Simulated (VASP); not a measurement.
A run of VASP 6.6.1:

Contents of INCAR:

```
SYSTEM = RbH
ALGO     = Fast           ! electronic algorithm
EDIFF    = 1E-6           ! SCF threshold, eV
ENCUT    = 520            ! plane-wave cutoff, eV
GGA      = PE             ! functional
ISIF     = 2              ! what is computed and relaxed
ISMEAR   = 0              ! smearing method
LASPH    = .True.         ! aspherical terms in the spheres
LCHARG   = .False.        ! write CHGCAR
LREAL    = .False.        ! projectors in reciprocal space
LWAVE    = .False.        ! write WAVECAR
NBANDS   = 12             ! bands
NELM     = 80             ! most SCF steps
PREC     = Accurate       ! precision mode
SIGMA    = 0.1            ! smearing width, eV
```

Contents of KPOINTS:

```
k-points
0
Gamma
  6 6 6
  0 0 0
```

File POSCAR:

```
RbH
1.0
    0.0000000000      3.0185000000      3.0185000000
    3.0185000000      0.0000000000      3.0185000000
    3.0185000000      3.0185000000      0.0000000000
Rb H
1 1
Direct
    0.0000000000      0.0000000000      0.0000000000
    0.5000000000      0.5000000000      0.5000000000
```

Potentials or basis: VASP PAW PBE potentials, release 64 (Rb_sv, H).

Launch:

```bash
$ cat potpaw_PBE.64/Rb_sv/POTCAR potpaw_PBE.64/H/POTCAR > POTCAR
$ mpirun -np 1 vasp_std > vasp.out
```

Hardware: 1 thread of Intel(R) Xeon(R) 6975P-C (Granite Rapids), on a shared host.

Question: Estimate the wall time of this run.

Answer: It took 8.8 s on 1 thread of Intel(R) Xeon(R) 6975P-C (Granite Rapids) (shared host), peak memory 0.17 GiB. Counts: scf iterations 15, k points 16.
